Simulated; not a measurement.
Method: DFT, r2SCAN, PAW with the program's default frozen-core files, scalar-relativistic.

Fixed geometries (conventional cell, sites, source; prototypes and MP cells may be hypothetical) and settings:

TiAl2: Cmmm, a = 3.91 Å, b = 12.08 Å, c = 3.99 Å, α = 90.00°, β = 90.00°, γ = 90.00°; Ti 4i (0.500 0.657 0.000), Al 2b (0.500 0.000 0.000), Al 2d (0.000 0.000 0.500), Al 4j (0.500 0.828 0.500); MP-relaxed cell mp-11809; 8×8×7 k mesh, smearing 0.05 eV, no spin
TaAl3: I4/mmm, a = 3.83 Å, b = 3.83 Å, c = 8.50 Å, α = 90.00°, β = 90.00°, γ = 90.00°; Ta 2a (0.000 0.000 0.000), Al 2b (0.500 0.500 0.000), Al 4d (0.000 0.500 0.250); MP-relaxed cell mp-869; 12×12×12 k mesh, smearing 0.08 eV, no spin

Semilocal functionals give too small gaps and can close them; gaps under 0.4 eV may also close off the mesh.

No spin–orbit coupling, which matters for the heavy atoms here.

(1) Order by the Bader charge on Al, lowest value first.
A. TiAl2 (Cmmm, site b)
B. TaAl3 (I4/mmm, site b)
C. TiAl2 (Cmmm, site d)
D. TaAl3 (I4/mmm, site d)
E. TiAl2 (Cmmm, site j)

## Answers

(1) C (-0.47 e), E (-0.43 e), A (-0.38 e), D (+0.40 e), B (+0.44 e).

Timing: of two timed runs behind this (inputs of 4 to 6 atoms), the shorter needed 89 s of wall time and the longer 2.1 min, on 1 to 2 threads of Arm Neoverse N1 (where recorded). Some hosts were shared, so the times are rough. The program was a development build.
